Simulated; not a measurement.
# GaFe3: magnetic states

The task here is to estimate one member of a computed series from the others.

Computed with an electronic-structure code (DFT PBE, scalar-relativistic, plane waves, PAW, unless a step's input says otherwise).

2 further runs of the same task are left out: 1 that didn't finish, 1 set aside as unsound or not needed.

### The structure to begin with

The structure is cubic, space group Pm-3m (No. 221). Conventional cell: a = 3.701 Å, b = 3.701 Å, c = 3.701 Å, α = 90.00°, β = 90.00°, γ = 90.00°. Around Ga (site symmetry m-3m) lie 12 Fe at 2.62 Å. Fe (site symmetry 4/mmm) is surrounded by 4 Ga at 2.62 Å and 8 Fe at 2.62 Å.

Structure file:

```
CELL_PARAMETERS angstrom
3.70100 0.00000 0.00000
0.00000 3.70100 0.00000
0.00000 0.00000 3.70100
ATOMIC_POSITIONS crystal
Ga 0.00000 0.00000 0.00000
Fe 0.00000 0.50000 0.50000
Fe 0.50000 0.00000 0.50000
Fe 0.50000 0.50000 0.00000
```

The structure comes from the Crystallography Open Database; it is used as listed.

### The base run, which the others are set against

File input.yaml:

```yaml
crystal:
  lattice:
    - [3.701, 0.0, 0.0]
    - [0.0, 3.701, 0.0]
    - [0.0, 0.0, 3.701]
  atoms:
    - { symbol: Ga, position: [0.0, 0.0, 0.0], spin: -0.13 }
    - { symbol: Fe, position: [0.0, 0.5, 0.5], spin: 2.67 }
    - { symbol: Fe, position: [0.5, 0.0, 0.5], spin: 2.67 }
    - { symbol: Fe, position: [0.5, 0.5, 0.0], spin: 2.67 }
basis:
  ecutwfc: 420
kpoints:
  mp_grid: { grid: [12, 12, 12] }
hamiltonian:
  xc: pbe
scf:
  occupations: { method: gaussian, width: 0.1 }
output:
  forces: true
  stress: true
  eigenvalues: true
  populations: true
  write_density: true
  write_potential: true
  elf: true
  volumetric_format: npy
magnetization:
  spin_polarized: true
```

Its results, from an earlier run: -4306.2365 eV/atom at zero smearing, pressure -5.88 GPa, largest force 0.000 eV/Å, no gap on the mesh, site moments Ga -0.12, Fe +2.43 (×3) μB, in 12 SCF cycles and 36 s.

The first run:

File input.yaml:

```yaml
crystal:
  lattice:
    - [3.701, 0.0, 0.0]
    - [0.0, 3.701, 0.0]
    - [0.0, 0.0, 3.701]
  atoms:
    - { symbol: Ga, position: [0.0, 0.0, 0.0] }
    - { symbol: Fe, position: [0.0, 0.5, 0.5] }
    - { symbol: Fe, position: [0.5, 0.0, 0.5] }
    - { symbol: Fe, position: [0.5, 0.5, 0.0] }
basis:
  ecutwfc: 420
kpoints:
  mp_grid: { grid: [12, 12, 12] }
hamiltonian:
  xc: pbe
scf:
  occupations: { method: gaussian, width: 0.1 }
  lower_state_search: "off"
output:
  forces: true
  stress: true
  eigenvalues: true
```

Started as:

```
dft run input.yaml --threads 1 --pin off --max-ram 2560MiB --backend cpu --events-out ev --progress --plain --runs-dir out
```

Among the steps run: Start: no spin polarisation; Start: ferromagnetic; Magnetic start: large parallel starting moments; Magnetic start: ferrimagnetic in the cell, signs ++-; Magnetic start: antiferromagnetic, doubled cell, propagation vector (0, 0, 1/2); Magnetic start: antiferromagnetic, doubled cell, propagation vector (0, 1/2, 1/2); Start: antiferromagnetic, doubled cell, propagation vector (1/2, 1/2, 1/2); Start: small parallel starting moments.

One of the session's tables, all rows but one given; the rest of the session is left out.

It belongs to the step «Which state is lowest». 

```
                                                              start  energy above the lowest (meV/atom)  pressure (GPa)
                                                      ferromagnetic                                0.00            -5.9
                                    large parallel starting moments                                0.00            -5.9
                                    small parallel starting moments                                0.00            -5.9
    antiferromagnetic, doubled cell, propagation vector (0, 0, 1/2)                                 105            -6.0
  antiferromagnetic, doubled cell, propagation vector (0, 1/2, 1/2)                                 154            -6.4
antiferromagnetic, doubled cell, propagation vector (1/2, 1/2, 1/2)                                 185            -8.4
                               ferrimagnetic in the cell, signs ++-                                   ?               ?
                                                            no spin                                 456           -19.7
```

Estimate the missing values for ferrimagnetic in the cell, signs ++-.

**Answer.** energy above the lowest (meV/atom): 194; pressure (GPa): -7.1. In the column «energy above the lowest (meV/atom)» it lies between antiferromagnetic, doubled cell, propagation vector (1/2, 1/2, 1/2) (185) and no spin (456).

To keep in mind: Only these starts were tried, so a lower state is not ruled out.

Time and hardware: 9 of the runs behind this (PBE single point; inputs of 4 to 8 atoms) took 9.1 s to 5.8 min of wall time each (median 40 s), on one thread of Arm Neoverse V1. The hosts were shared, so the times are rough. The program was a development build.
